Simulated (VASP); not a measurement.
## NbRh in VASP: the effect of Hubbard term

Crystal: NbRh.

```
CELL_PARAMETERS angstrom
4.51000 0.00000 0.00000
0.00000 2.81300 0.00000
0.00000 0.00000 4.80800
ATOMIC_POSITIONS crystal
Rh 0.75000 0.50000 0.32800
Rh 0.25000 0.50000 0.67200
Nb 0.75000 0.00000 0.81800
Nb 0.25000 0.00000 0.18200
```

Alike in all runs:

| Property | Result |
| --- | --- |
| Program | VASP 6.6.1 |
| Task | single point |
| Functional | r2SCAN |
| Potentials or basis | VASP PAW PBE potentials, release 64 (Rh_pv, Nb_sv) |
| Cutoff | 520 eV |
| k mesh | 5 × 7 × 5 |
| Occupations | fermi-dirac, width 0.05 eV |
| Spin | no spin polarisation |
| Further INCAR settings | ALGO = Normal; EDIFF = 1e-06; NBANDS = 36 |

```tsv
Hubbard term	pressure (GPa)	largest force (eV/Å)
none	6.9	0.75
Nb d U = 2 eV, Rh d U = 2 eV	8.6	0.75
Nb d U = 3 eV, Rh d U = 3 eV	9.4	0.87
Nb d U = 4 eV, Rh d U = 4 eV	?	?
Nb d U = 5 eV, Rh d U = 5 eV	10.7	1.14
Nb d U = 6 eV, Rh d U = 6 eV	11.3	1.30
Nb d U = 8 eV, Rh d U = 8 eV	12.4	1.63
```

Problem. What does the run with Hubbard term Nb d U = 4 eV, Rh d U = 4 eV give?

Solution. Pressure 10.1 GPa; largest force 1.00 eV/Å.

Worked out: A parabola through the other rows of the pressure, of slope 0.683 GPa per eV there, gives 10.1 GPa, against the run's 10.1. A parabola through the other rows of the largest force, of slope 0.116 eV/Å per eV there, gives 0.98 eV/Å, against the run's 1.00.

Caveats: the PAW data sets were made with another functional, which shifts forces and pressure a little; U without spin polarisation on a metal has little footing (some runs); the U is typed as a test and isn't derived for this compound (some runs).

Wall-clock times with 4 atoms in the input: r2SCAN+U single point (6 runs), 4.7 to 7.1 min each; r2SCAN single point, 6.2 min. They ran on one MPI rank of Intel Xeon Platinum 8375C (Ice Lake). Launch command: `mpirun -np 1 vasp_std > vasp.out`. Each time covers all that its run computed. The hosts were shared with other jobs.
